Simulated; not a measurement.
BiSe, space group Fm-3m, a supercell folding check

Computed with an electronic-structure code, Python API.

Typed at the interpreter:
```pycon
>>> from dataclasses import dataclass
>>> import dft as az
>>> @dataclass(frozen=True)
... class RunConfig:
...     tolerance: float = 1e-06
...     max_scf: int = 150
...     xc: str = 'pbesol'
...     dispersion: str = 'd3bjatm'
...     occupations: str = 'fermi_dirac'
...     width_ev: float = 0.3
...
>>> opts = RunConfig()
>>> structure = (
...     az.Lattice.of([0.0, 2.995, 2.995], [2.995, 0.0, 2.995], [2.995, 2.995, 0.0])
...     .atom('Bi', [0.0, 0.0, 0.0])
...     .atom('Se', [0.5, 0.5, 0.5])
... )
>>> structure.resolved().sites[-1]
Site(symbol='Se', position=(0.5, 0.5, 0.5), moment=None, axis=None, held=None, saved=None)
>>> # the mesh shrinks as the cell grows, so that all cells sample the same points
>>> mesh = (6, 6, 6)
>>> rows = []
>>> for repeats in [(1, 1, 1), (1, 2, 1), (2, 2, 1)]:
...     model = (
...         structure.supercell(*repeats).calculation()
...         .scf(tolerance=opts.tolerance, max_iterations=opts.max_scf)
...         .basis(39 * az.Ry)
...         .functional(opts.xc, dispersion=opts.dispersion)
...         .occupations(opts.occupations, width=opts.width_ev)
...         .kpoints(*(k // n for k, n in zip(mesh, repeats)))
...     )
...     rep = model.run(threads=1).report
...     n = len(rep['lattice']['sites'])
...     rows.append((repeats, n, rep['free_energy_ev'] / n, rep['fermi_energy_ev'], rep['n_kpoints'], rep['n_symmetry_ops']))
...

>>> lines = [','.join(['repeats', 'atoms', 'F/atom eV', 'Fermi level eV', 'k-points', 'symmetry operations'])] + [','.join(f'{v:.4f}' if isinstance(v, float) else str(v) for v in row) for row in rows]
>>> print('\n'.join(lines))
repeats,atoms,F/atom eV,Fermi level eV,k-points,symmetry operations
(1, 1, 1),2,-8833.7592,11.1646,16,48
(1, 2, 1),4,-8833.7592,11.1646,16,24
(2, 2, 1),8,-8833.7592,11.1646,16,32
>>> with open('fold.csv', 'w') as handle:
...     handle.write('\n'.join(lines) + '\n')
...
179
```

Notes:
- These settings explore the input space; cutoff and mesh may be short of convergence.
- Dispersion corrections can be off by several per cent in the lattices of metals, and by several GPa in the pressure at a fixed cell.
- The mesh is modest for a metal, so energies can be off by several to tens of meV an atom and pressures by half a GPa or more; differences at equal mesh fare better.
- The smearing is wide enough that free energy and stress hold a thermal part of the electrons.
- Spin-orbit coupling, which matters for elements this heavy, is left out.
- The structure is a deposited one; some such entries were measured under pressure or heat, so a shift against it needn't be the functional's error alone.
- The count of operations in a supercell holds its pure translations too, and an uneven repeat can lower the point group.
- Hardware and time: 13 s on 1 thread of Intel(R) Xeon(R) 6975P-C (Granite Rapids), on a shared host, peak memory 0.71 GiB.

(Lines on the test bed's own set-up are left out of the output.)
